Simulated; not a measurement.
PtRh: equation of state with LDA

Crystal: PtRh.

```xyz
2
Lattice="1.3703 0.7911 4.4762 -1.3703 0.7911 4.4762 0.0000 -1.5822 4.4762" Properties=species:S:1:pos:R:3 pbc="T T T"
Pt    0.0000    0.0000    0.0000
Rh    0.0000    0.0000    6.7144
```

The cell comes from a database or a generator and needn't be the stable form of this composition.

```
Program             : unnamed code
Task                : equation of state
Functional          : LDA
Potentials or basis : built-in PAW
Cutoff              : 420 eV
Density cutoff      : 1680 eV
k mesh              : 11 × 11 × 11
Occupations         : fermi-dirac, width 0.05 eV
Spin                : no spin polarisation
```

```
Equilibrium volume                        : 14.00 Å³/atom
Bulk modulus at fixed shape and positions : 312 GPa
Pressure derivative of the bulk modulus   : 5.3
```

Energy against volume, from the lowest point:
```
volume (Å³/atom)  energy (meV/atom)
          13.684               7.15
          13.975               0.00
          14.266               4.78
          14.557              20.00
          14.848              44.42
          15.140              76.87
          15.431             116.36
```

All runs of the series together: 25 s on 2 threads of Intel(R) Xeon(R) Processor @ 2.70GHz (shared host).

Caveat: the cell was scaled at fixed shape and fractional positions, which overstates the stiffness of a crystal with free parameters, most of all of layers and chains. The run has no spin-orbit coupling, so splittings on Pt are missing.
